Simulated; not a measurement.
**LaCoO3 (R-3c): equation of state**

An exercise on one series of results from a longer session: the logs are not shown, and one member is left open.

Computed with an electronic-structure code (DFT PBE, scalar-relativistic, plane waves, PAW, unless a step's input says otherwise).

Spin polarisation is switched off on purpose; where the compound carries moments, volume, stiffness and gap are then not the real material's.

## The system as given

The structure is trigonal, space group R-3c (No. 167). Conventional cell: a = 5.485 Å, b = 5.485 Å, c = 12.990 Å, α = 90.00°, β = 90.00°, γ = 120.00°. La (site symmetry 32) has 9 O at 2.39 to 2.70 Å as nearest neighbours. Co (site symmetry -3) is surrounded by 6 O at 1.95 Å. O (site symmetry 2) has 2 Co at 1.95 Å and 3 La at 2.39 to 2.70 Å as nearest neighbours.

As a file:

```
La Co O
1.0
     2.74264    1.58346    4.32992
    -2.74264    1.58346    4.32992
     0.00000   -3.16693    4.32992
La Co O
2 2 6
Cartesian
  0.0000 0.0000 3.2474
  0.0000 0.0000 9.7423
  0.0000 0.0000 0.0000
  0.0000 0.0000 6.4949
  -0.3489 -1.5835 5.4124
  1.5457 0.4896 5.4124
  -1.1969 1.0939 5.4124
  0.3489 1.5835 7.5774
  -1.5457 -0.4896 7.5774
  1.1969 -1.0939 7.5774
```

An earlier run at PBE left this cell at 11.283 Å³/atom and 0.01 GPa (6×6×6 mesh).

Volume factors to run: 0.980, 1.020, 0.960, 1.040.

Set-up of the first run:

input.yaml

```yaml
crystal:
  lattice:
    - [2.7242312691, 1.5728356565, 4.30085863]
    - [-2.7242312691, 1.5728356565, 4.30085863]
    - [0.0, -3.1456713131, 4.30085863]
  atoms:
    - { symbol: La, position: [0.25, 0.25, 0.25] }
    - { symbol: La, position: [0.75, 0.75, 0.75] }
    - { symbol: Co, position: [0.0, 0.0, 0.0] }
    - { symbol: Co, position: [0.5, 0.5, 0.5] }
    - { symbol: O, position: [0.1864009939, 0.3135990061, 0.75] }
    - { symbol: O, position: [0.75, 0.1864009939, 0.3135990061] }
    - { symbol: O, position: [0.3135990061, 0.75, 0.1864009939] }
    - { symbol: O, position: [0.8135990061, 0.6864009939, 0.25] }
    - { symbol: O, position: [0.25, 0.8135990061, 0.6864009939] }
    - { symbol: O, position: [0.6864009939, 0.25, 0.8135990061] }
basis:
  ecutwfc: 420
  ecutrho_ratio: 4
kpoints:
  mp_grid: { grid: [6, 6, 6] }
hamiltonian:
  xc: pbe
scf:
  occupations: { method: gaussian, width: 0.05 }
output:
  forces: true
  stress: true
  eigenvalues: true
relax:
  f_tol: 0.01
  max_steps: 40
  cell: { stress_tol: 0.1, fix: [volume] }
```

The run is started by

```
$ dft run input.yaml --threads 1 --pin off --max-ram 2560MiB --backend cpu --events-out ev --progress --plain --runs-dir out
```

Steps of the session up to this table: Volume × 0.980; Volume × 1.020; Volume × 0.960; Scaling the volume by 1.040.

One of the session's tables, all rows but one given; the rest of the session is left out.

It belongs to the step «Energy and pressure against volume». 

```
volume (Å³/atom)  energy (meV/atom)  pressure (GPa)
          10.831              11.05            8.13
          11.057                  ?               ?
          11.283               0.00            0.01
          11.508               2.46           -3.41
          11.734               9.44           -6.47
```

Q: Estimate the row for volume (Å³/atom) = 11.057 from the others.

Worked estimate for «energy (meV/atom)». A straight line through the neighbours (10.831, 11.05) and (11.283, 0.00) gives 11.05 + (0.00 − 11.05) × (11.057 − 10.831) / (11.283 − 10.831) = 5.52; a parabola fitted to 3 rows on both sides gives 2.86.

As computed: energy (meV/atom): 2.67; pressure (GPa): 3.84. In «energy (meV/atom)» the line misses by +2.85 and the parabola by +0.19.

Timing: 5 of the runs behind this (inputs of 10 atoms) needed 2.2 to 2.8 min of wall time each (median 2.3 min), on one thread of AMD EPYC (Zen 3). The hosts were shared with other jobs. The program was a development build.
